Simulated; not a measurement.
ZnS: what 6 defects on Zn sites do to their neighbours

Host: ZnS (space group P6_3mc), a cell from the COD. Each run holds one defect in a supercell and relaxes the ions at the host's lattice; DFT with the program (plane waves and PAW, scalar-relativistic, PBE). Charged cells have a uniform background.

```
   defect  cell charge  atoms in the cell  neighbours in the host (Å)  after relaxing (Å)  change (%)  gap on the mesh (eV)  absolute moment (μB)
  vacancy           -1                 31                 4 S at 2.34           2.23–2.29        -2.7                  none                   0.9
  vacancy            0                 23                 4 S at 2.34           2.26–2.31        -1.9                  none                   1.3
Na for Zn            0                 32                 4 S at 2.34           2.52–2.54        +8.1                  none                   0.5
Ca for Zn            0                 32                 4 S at 2.34                2.58       +10.1                   2.2      run without spin
Cd for Zn            0                 32                 4 S at 2.34                   ?           ?                     ?      run without spin
Sb for Zn           +1                 32                 4 S at 2.34           2.59–2.64       +11.0                   1.4      run without spin
```

Problem. Estimate the withheld values for Cd for Zn.

Solution. after relaxing (Å): 2.48; change (%): +5.8; gap on the mesh (eV): 2.1. The neighbours move outwards for Na for Zn, Ca for Zn, Cd for Zn and Sb for Zn (+1). They move inwards for vacancy (-1) and vacancy (0). The widest shell is that of Sb for Zn (+1) (+11.0 %), the tightest that of vacancy (-1) (-2.7 %).

The perfect cells hold 24 to 32 atoms, so the defects feel their images, and rows with different cells compare less closely. No gap above 0.1 eV remains in the cells of vacancy (-1), vacancy (0) and Na for Zn, so the state there may be spread over the cell or only partly filled; the count of electrons, a small gap of the host in PBE or the small cell can cause that. The atoms started on their sites, so minima off the site may be missed. Runs in which the defect rebuilt its surroundings (a neighbour moved by more than 0.75 Å, or the shell split) are left out, so the table shows the tamer cases.

Time and hardware: 6 timed runs behind this (inputs of 23 to 32 atoms) took 95 s to 8 min of wall time each (median 5 min), on 1 to 4 threads of various AMD EPYC, Arm Neoverse and Intel Xeon processors. Launch command of the longest: `dft run input.yaml --threads 1 --pin off --max-ram 3072MiB --backend cpu --events-out ev --progress --plain --runs-dir out`. The machines were shared with other jobs. The program was a development build.
